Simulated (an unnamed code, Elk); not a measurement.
## ScAs: levels with and without spin–orbit coupling

```yaml
crystal:
  lattice:
    - [0.00000, 2.74350, 2.74350]
    - [2.74350, 0.00000, 2.74350]
    - [2.74350, 2.74350, 0.00000]
  atoms:
    - { symbol: Sc, position: [0.00000, 0.00000, 0.00000] }
    - { symbol: As, position: [0.50000, 0.50000, 0.50000] }
```

Atom numbers follow the list: Sc1, As2.

The cell is COD entry 9008711, as deposited and not checked against the literature; nothing was relaxed. It differs from other determinations.

Levels of theory: DFT, PBE, all-electron APW+lo, Dirac cores, scalar-relativistic bands (Elk 11.2.3 with local patches); DFT, PBE, all-electron APW+lo, Dirac cores, scalar-relativistic bands with second-variational spin-orbit coupling (Elk 11.2.3 with local patches).

Settings: a Γ-centred 9×9×9 k mesh, Fermi–Dirac smearing of 0.0544 eV, R·Kmax = 8 on the mean sphere radius, lmax = 10, no spin polarisation; the unnamed code's LAPW agrees with Elk's plain run of this crystal in finding no gap (where the two part, Elk's levels and gaps are left out).

Levels between -4 and 3 eV, each run counted from its own valence-band top where it has a gap, else its Fermi level. Scalar levels are listed once for both spins; with the coupling every spinor state is counted. Levels near the edges of the range can cross them.

Q: At Γ (0.000, 0.000, 0.000) the scalar-relativistic levels are 0.87 (×3), 0.97 (×3), 1.38 (×2). What are they with spin–orbit coupling?

A: 0.62 (×2), 0.95 (×4), 0.97 (×2), 0.98 (×4), 1.37 (×4).

Q: At L (0.500, 0.500, 0.500) the scalar-relativistic levels are -1.95 (×2), 2.44 (×2), 2.87. What are they with spin–orbit coupling?

A: -2.01 (×2), -1.90 (×2), 2.43 (×4), 2.86 (×2).

Q: At W (0.500, 0.250, 0.750) the scalar-relativistic levels are -3.02 (×2), -2.45, 2.16 (×2), 2.73, 2.85. What are they with spin–orbit coupling?

A: -3.08 (×2), -2.99 (×2), -2.45 (×2), 2.13 (×2), 2.17 (×2), 2.72 (×2), 2.85 (×2).

Wall times with 2 atoms in the input: unnamed code, 23 s on one thread (processor not recorded). The times give a sense of scale. Some hosts were shared, so the times are rough. The unnamed code was a development build.
